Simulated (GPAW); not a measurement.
A run of GPAW 26.7.0 is set up as follows.

The input run.py:

```python
from ase import Atoms
from ase.calculators.mixing import SumCalculator
from ase.filters import FrechetCellFilter
from ase.io import write
from ase.optimize import BFGS
from dftd3.ase import DFTD3
from gpaw import GPAW, PW, setup_paths

setup_paths.insert(0, '.')

atoms = Atoms(['Pd', 'Ti'],
              cell=[[3.18, 0.0, 0.0],
                    [0.0, 3.18, 0.0],
                    [0.0, 0.0, 3.18]],
              scaled_positions=[[0.0, 0.0, 0.0],
                                [0.5, 0.5, 0.5]],
              pbc=True)

calc = GPAW(mode=PW(600),
            xc='PBEsol',
            kpts={'size': (8, 8, 8), 'gamma': True},
            occupations={'name': 'fermi-dirac', 'width': 0.05},
            nbands=27,
            convergence={'density': 1e-05, 'forces': 0.0001},
            maxiter=150,
            txt='gpaw.txt')
atoms.calc = SumCalculator([calc, DFTD3(damping='d3bj', params_tweaks=dict(method='pbesol', atm=True))])
opt = BFGS(FrechetCellFilter(atoms), trajectory='relax.traj', logfile='-')
done = opt.run(fmax=0.02, steps=60)
calc.write('gs.gpw')
write('result.traj', atoms)
print('Converged:', done)
print('Cell:', atoms.cell.cellpar().round(4))
print('Volume:', round(atoms.get_volume(), 4))
print(atoms.get_scaled_positions().round(5))
```

Potentials or basis: PAW data sets generated in the run's folder for this functional, pw.

Command:

```sh
$ gpaw-setup -f PBEsol Pd Ti
$ OMP_NUM_THREADS=1 python run.py
```

Task: Estimate the band gap on the k mesh.

Result: None (metal or under the smearing width).

Task: Predict the dispersion energy per atom.

Result: -0.563 eV.

Task: Predict the relaxed volume.

Result: 14.97 Å³/atom.

Final structure:
```
Pd Ti
1.0
     3.10505    0.00000    0.00000
     0.00000    3.10505    0.00000
     0.00000    0.00000    3.10505
Pd Ti
1 1
Direct
  0.00000 0.00000 0.00000
  0.50000 0.50000 0.50000
```

Caveat: the real-space grid changes only in steps as the cell moves; pairwise dispersion overbinds metals, which lowers pressure and volume.

Time and hardware: the GPAW run behind this (2 atoms in its input) took 2.3 min of wall time on one thread of Arm Neoverse N1. The host was shared, so the time is rough.
